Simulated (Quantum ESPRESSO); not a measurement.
Runs of Quantum ESPRESSO 7.5 on SiO2. It takes space group R32 (No. 155, trigonal). Conventional cell: a = 7.951 Å, b = 7.951 Å, c = 7.850 Å, α = 90.00°, β = 90.00°, γ = 120.00°. Around Si (site symmetry 2) lie 4 O at 1.61 to 1.62 Å. O (site symmetry 2) is surrounded by 2 Si at 1.61 Å. O (site symmetry 2) is surrounded by 2 Si at 1.62 Å. The cell comes from a database or a generator and needn't be the stable form of this composition.

| task | level | potentials or basis | cell | cutoff (eV) | form of the LDA correlation | SCF threshold | symmetry | most ionic steps | forc conv thr | gap on the mesh (eV) | pressure (GPa) | largest force (eV/Å) |
| --- | --- | --- | --- | --- | --- | --- | --- | --- | --- | --- | --- | --- |
| band structure | LDA | GBRV 1.5 LDA | as given | 612 | PZ81 | 1.8e-09 Ry | - | - | - | (a) | -1.2 | (b) |
| band structure | r2SCAN | SG15 PBE 1.2 | as given | 1197 | - | 1e-08 Ry | off | - | - | 6.30 | 1.3 | (c) |
| band structure | PBE | GBRV 1.5 PBE | as given | 612 | - | 1.8e-09 Ry | - | - | - | 5.72 | 4.2 | 0.44 |
| relaxation of cell and atoms | PBE+D3(BJ) | PseudoDojo 0.4.1 SR PBE standard | relaxed to 0.3 kbar | 1143 | - | 1.8e-09 Ry | - | 40 | 0.0004 Ry/bohr | 5.64 | 0.0 | - |

Alike in all rows: no spin polarisation; k mesh 5 × 5 × 5; smearing fermi-dirac 0.05 eV.

Estimate the missing entries.

(a) 5.56; (b) 0.15; (c) 0.23.

Caveats: some levels on the path didn't converge (some runs); the potentials were made for another functional, which shifts forces and pressure (some runs); an odd mesh through Γ misses points on the zone boundary, where band edges often lie (some runs).

Wall-clock times with 9 atoms in the input: PBE band structure, 3.1 min; LDA band structure, 3.4 min; PBE+D3(BJ) cell relaxation, 13 min; r2SCAN band structure, 26 min. They ran on 2 MPI ranks of Arm Neoverse V1. This isn't a like-for-like benchmark. The hosts were shared with other jobs, which can slow a run.
